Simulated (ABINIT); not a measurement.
# TePd (P6_3/mmc) in ABINIT: a series of runs, part 2 of 2

ABINIT 10.8.3 (patched build). Earlier steps stand in the parts before.

## Step 3: Relaxation of cell and atoms, PBEsol

Input file run.abi:

```
pp_dirpath "./"
pseudos "Te.GGA_PBE-JTH.xml, Pd.GGA_PBE-JTH.xml"

acell 3*1.0 Angstrom
rprim
     4.1521000000     0.0000000000     0.0000000000
    -2.0760500000     3.5958240791     0.0000000000
     0.0000000000     0.0000000000     5.6719000000
ntypat 2
znucl 52 46
natom 4
typat 1 1 2 2
xred
     0.6666666667     0.3333333333     0.7500000000
     0.3333333333     0.6666666667     0.2500000000
     0.0000000000     0.0000000000     0.5000000000
     0.0000000000     0.0000000000     0.0000000000
chkprim 0
chksymtnons 0
tolsym 1.0e-6

ecut 598.650497 eV
pawecutdg 44.0
pawxcdev 0
pawovlp -1

kptopt 1
ngkpt 5 5 4
nshiftk 1
shiftk 0.0 0.0 0.0

ixc -116133

nband 29
occopt 3
tsmear 0.00183747

nstep 100
tolvrs 1.0e-9

iomode 3
prtwf 0
prtden 0
prteig 0
prtebands 0
enunit 1

ionmov 22
ntime 60
tolmxf 0.0001
optcell 2
dilatmx 1.08
ecutsm 0.5
```

Potentials or basis: JTH PAW PBE v2.0.

Run with:

```
abinit run.abi > log 2>&1
```

run.abo:

```text
.Version 10.8.3 of ABINIT
 Symmetries : space group P6_3/m m c (#194); Bravais hP (primitive hexag.)
================================================================================
 Values of the parameters that define the memory need of the present run
     intxc =       0    ionmov =      22      iscf =      17    lmnmax =      18
     lnmax =       6     mgfft =      50  mpssoang =       3    mqgrid =    3457
     natom =       4  nloc_mem =       2    nspden =       1   nspinor =       1
    nsppol =       1      nsym =      24    n1xccc =       1    ntypat =       2
    occopt =       3   xclevel =       2
       mpw =        3566          nfft =       64800          nkpt =          15
 PAW method is used; the additional fine FFT grid is defined by:
   mgfftf=        72    nfftf =    209952
================================================================================
================================================================================

--------------------------------------------------------------------------------
------------- Echo of variables that govern the present computation ------------
--------------------------------------------------------------------------------
 -outvars: echo values of preprocessed input variables --------
            acell      1.8897261259E+00  1.8897261259E+00  1.8897261259E+00 Bohr
              amu      1.27600000E+02  1.06420000E+02
          chkprim           0
      chksymtnons           0
          dilatmx      1.08000000E+00
             ecut      2.20000000E+01 Hartree
           ecutsm      5.00000000E-01 Hartree
           enunit           1
           ionmov          22
              ixc     -116133
         kptrlatt        5    0    0      0    5    0      0    0    4
          kptrlen      3.92316592E+01
            natom           4
            nband          29
            ngfft          36      36      50
          ngfftdg          54      54      72
             nkpt          15
            nstep         100
             nsym          24
            ntime          60
           ntypat           2
           occopt           3
          optcell           2
        pawecutdg      4.40000000E+01 Hartree
          pawovlp     -1.0000000000E+00
         pawxcdev           0
           prtden           0
        prtebands           0
           prteig           0
            prtwf           0
            rprim      4.1521000000E+00  0.0000000000E+00  0.0000000000E+00
                      -2.0760500000E+00  3.5958240791E+00  0.0000000000E+00
                       0.0000000000E+00  0.0000000000E+00  5.6719000000E+00
          spgroup         194
           tolmxf      1.00000000E-04
           tolsym      1.00000000E-06
           tolvrs      1.00000000E-09
           tsmear      1.83747000E-03 Hartree
            typat      1  1  2  2
           useylm           1
           xangst      2.0760500000E+00  1.1986080264E+00  4.2539250000E+00
                       1.0532755972E-17  2.3972160527E+00  1.4179750000E+00
                      -3.0731713470E-16 -1.3307222284E-16  2.8359500000E+00
                      -3.0731713470E-16 -1.3307222284E-16  0.0000000000E+00
            xcart      3.9231659237E+00  2.2650409021E+00  8.0387532102E+00
                       1.9904024139E-17  4.5300818043E+00  2.6795844034E+00
                      -5.8074521839E-16 -2.5147005613E-16  5.3591688068E+00
                      -5.8074521839E-16 -2.5147005613E-16  0.0000000000E+00
             xred      6.6666666667E-01  3.3333333333E-01  7.5000000000E-01
                       3.3333333333E-01  6.6666666667E-01  2.5000000000E-01
                      -9.2518585385E-17 -3.7007434154E-17  5.0000000000E-01
                      -9.2518585385E-17 -3.7007434154E-17  0.0000000000E+00
[... 1232 lines left out ...]

 ----iterations are completed or convergence reached----

 Mean square residual over all n,k,spin=   44.222E-12; max=  18.768E-09
 reduced coordinates (array xred) for    4 atoms
       0.666666666667      0.333333333333      0.750000000000
       0.333333333333      0.666666666667      0.250000000000
      -0.000000000000     -0.000000000000      0.500000000000
      -0.000000000000     -0.000000000000      0.000000000000
 rms dE/dt=  4.1131E-28; max dE/dt=  1.0771E-27; dE/dt below (all hartree)
    1       0.000000000000     -0.000000000000      0.000000000000
    2      -0.000000000000      0.000000000000      0.000000000000
    3       0.000000000000      0.000000000000      0.000000000000
    4       0.000000000000      0.000000000000      0.000000000000

 cartesian coordinates (angstrom) at end:
    1      2.08477931307046     1.20364789761780     4.21705217568204
    2     -0.00000000000000     2.40729579523561     1.40568405856068
    3     -0.00000000000000    -0.00000000000000     2.81136811712136
    4     -0.00000000000000    -0.00000000000000     0.00000000000000

 cartesian forces (hartree/bohr) at end:
    1     -0.00000000000000     0.00000000000000    -0.00000000000000
    2      0.00000000000000    -0.00000000000000    -0.00000000000000
    3      0.00000000000000     0.00000000000000    -0.00000000000000
    4      0.00000000000000     0.00000000000000    -0.00000000000000
 frms,max,avg= 4.4117872E-29 1.1960745E-28   0.000E+00  0.000E+00  0.000E+00 h/b

 cartesian forces (eV/Angstrom) at end:
    1     -0.00000000000000     0.00000000000000    -0.00000000000000
    2      0.00000000000000    -0.00000000000000    -0.00000000000000
    3      0.00000000000000     0.00000000000000    -0.00000000000000
    4      0.00000000000000     0.00000000000000    -0.00000000000000
 frms,max,avg= 2.2686322E-27 6.1504623E-27   0.000E+00  0.000E+00  0.000E+00 e/A
 length scales=  7.879323869323  7.879323869399 10.625431560937 bohr
              =  4.169558626141  4.169558626181  5.622736234243 angstroms
 Fermi (or HOMO) energy (eV) =  -0.64112   Average Vxc (eV)= -11.10504
 Eigenvalues (   eV  ) for nkpt=  15  k points:
 kpt#   1, nband= 29, wtk=  0.01000, kpt=  0.0000  0.0000  0.0000 (reduced coord)
 -85.24308  -85.22911  -51.07509  -51.03931  -51.03931  -51.02193  -51.02193  -50.89671
 -14.21048  -11.77338   -7.19126   -6.14723   -6.14723   -5.18841   -4.35728   -4.35728
  -3.88460   -3.88460   -2.74554   -2.74554   -1.81114   -1.81114   -0.83326   -0.16817
   1.07615    1.07615    1.57509    2.57950    4.57975
 prteigrs : prtvol=0 or 1, do not print more k-points.

--- !EnergyTerms
iteration_state     : {dtset: 1, itime: 10, icycle: 1, }
comment             : Components of total free energy in Hartree
kinetic             :  3.12715331382890E+01
hartree             :  6.25359178455989E+01
xc                  : -1.65778875746395E+01
Ewald energy        : -1.75169199205765E+02
psp_core            :  2.61641596160368E+01
local_psp           : -1.80474385058660E+02
PAW spherical_terms : -2.20668641291837E+01
internal            : -2.74316725368323E+02
'-kT*entropy'       : -6.22881668206203E-04
total_energy        : -2.74317348249991E+02
total_energy_eV     : -7.46455531720379E+03
...

--- !EnergyTermsDC
iteration_state     : {dtset: 1, itime: 10, icycle: 1, }
comment             : '"Double-counting" decomposition of free energy'
band_energy         : -4.10294830650374E+01
Ewald energy        : -1.75169199205765E+02
psp_core            :  2.61641596160368E+01
xc_dc               : -6.32384088659579E+01
PAW spherical_terms : -2.10438186400169E+01
internal            : -2.74316750160740E+02
'-kT*entropy'       : -6.22881668206203E-04
total_energy_dc     : -2.74317373042408E+02
total_energy_dc_eV  : -7.46455599183982E+03
...

--- !EnergyTermsWithPAWCore
iteration_state     : {dtset: 1, itime: 10, icycle: 1, }
comment             : 'Components of total free energy, including PAW core contributions'
Total energy        : -2.36707058895619E+04
Total energy DC     : -2.36707059143543E+04
Total energy (eV)   : -6.44112720675886E+05
Total energy DC (eV): -6.44112721350522E+05
...

 Cartesian components of stress tensor (hartree/bohr^3)
  sigma(1 1)= -2.65652207E-08  sigma(3 2)=  0.00000000E+00
  sigma(2 2)= -2.65664086E-08  sigma(3 1)=  0.00000000E+00
  sigma(3 3)= -3.92982111E-08  sigma(2 1)=  0.00000000E+00

-Cartesian components of stress tensor (GPa)         [Pressure=  9.0646E-04 GPa]
- sigma(1 1)= -7.81575777E-04  sigma(3 2)=  0.00000000E+00
- sigma(2 2)= -7.81610725E-04  sigma(3 1)=  0.00000000E+00
- sigma(3 3)= -1.15619329E-03  sigma(2 1)=  0.00000000E+00

== END DATASET(S) ==============================================================
================================================================================

 -outvars: echo values of variables after computation  --------
            acell      7.8793238693E+00  7.8793238694E+00  1.0625431561E+01 Bohr
           etotal     -2.7431737304E+02
            fcart     -1.1960744903E-28  9.8650561278E-30 -0.0000000000E+00
                       8.5433892165E-29 -2.9595168383E-29 -0.0000000000E+00
                       1.7086778433E-29  9.8650561278E-30 -0.0000000000E+00
                       1.7086778433E-29  9.8650561278E-30 -0.0000000000E+00
            rprim      1.0000000000E+00  0.0000000000E+00  0.0000000000E+00
                      -5.0000000000E-01  8.6602540379E-01  0.0000000000E+00
                       0.0000000000E+00  0.0000000000E+00  1.0000000000E+00
           strten     -2.6565220704E-08 -2.6566408580E-08 -3.9298211130E-08
                       0.0000000000E+00  0.0000000000E+00  0.0000000000E+00
           xangst      2.0847793131E+00  1.2036478976E+00  4.2170521757E+00
                      -7.0062553479E-17  2.4072957952E+00  1.4056840586E+00
                      -3.0860933262E-16 -1.3363176095E-16  2.8113681171E+00
                      -3.0860933262E-16 -1.3363176095E-16  0.0000000000E+00
             xred      6.6666666667E-01  3.3333333333E-01  7.5000000000E-01
                       3.3333333333E-01  6.6666666667E-01  2.5000000000E-01
                      -9.2518585387E-17 -3.7007434155E-17  5.0000000000E-01
                      -9.2518585387E-17 -3.7007434155E-17  0.0000000000E+00
 Calculation completed.
```

Wall time 12 min (1 thread of Arm Neoverse V2, shared host); peak memory 0.22 GiB.

What came out:

```
Free energy                                           : -7464.5560 eV
Relaxed volume                                        : 21.16 Å³/atom
Relaxed cell                                          : a = 4.170 Å, b = 4.170 Å, c = 5.623 Å, α = 90.00°, β = 90.00°, γ = 120.00°
Space group after relaxing (to 0.05 Å)                : P6_3/mmc (No. 194)
Energy gained by relaxing                             : 0.7 meV/atom
Ionic steps                                           : 10
Pressure after relaxing                               : 0.0 GPa
Band gap on the k mesh                                : none (metal or under the smearing width)
Valence electrons inside the program's atomic spheres : Te 3.07; Pd 16.96
```

Step by step:
```csv
step,energy change (eV),largest force (eV/Å),pressure (GPa),volume (Å³)
1,0.0000,0.0000,0.00,84.68
2,-0.0004,0.0000,0.00,84.68
3,0.0535,0.0000,1.49,83.65
4,-0.0021,0.0000,-0.15,84.77
5,-0.0022,0.0000,-0.11,84.75
6,-0.0026,0.0000,-0.09,84.72
7,-0.0026,0.0000,0.14,84.56
8,-0.0026,0.0000,-0.05,84.70
9,-0.0026,0.0000,-0.04,84.68
10,-0.0026,0.0000,0.00,84.66
```

Final structure:
```cif
data_structure
_symmetry_space_group_name_H-M 'P 1'
_symmetry_Int_Tables_number 1
_cell_length_a 4.1696
_cell_length_b 4.1696
_cell_length_c 5.6227
_cell_angle_alpha 90.000
_cell_angle_beta 90.000
_cell_angle_gamma 120.000
_cell_volume 84.66
loop_
_atom_site_label
_atom_site_type_symbol
_atom_site_fract_x
_atom_site_fract_y
_atom_site_fract_z
_atom_site_occupancy
Te1 Te 0.66667 0.33333 0.75000 1
Te2 Te 0.33333 0.66667 0.25000 1
Pd1 Pd 0.00000 0.00000 0.50000 1
Pd2 Pd 0.00000 0.00000 0.00000 1
```

Levels at points of the mesh, in eV from the Fermi level:
```
           k point  band 21  band 22  band 23  band 24  band 25  band 26  band 27  band 28
(0.00, 0.00, 0.00)    -1.17    -1.17    -0.19     0.47     1.72     1.72     2.22     3.22
(0.00, 0.00, 0.50)    -1.89    -1.89     0.83     0.83     0.83     0.83     4.46     4.46
```

Caveat: the PAW data sets were made with another functional, which shifts forces and pressure a little. The run has no spin-orbit coupling, so splittings on Te are missing.
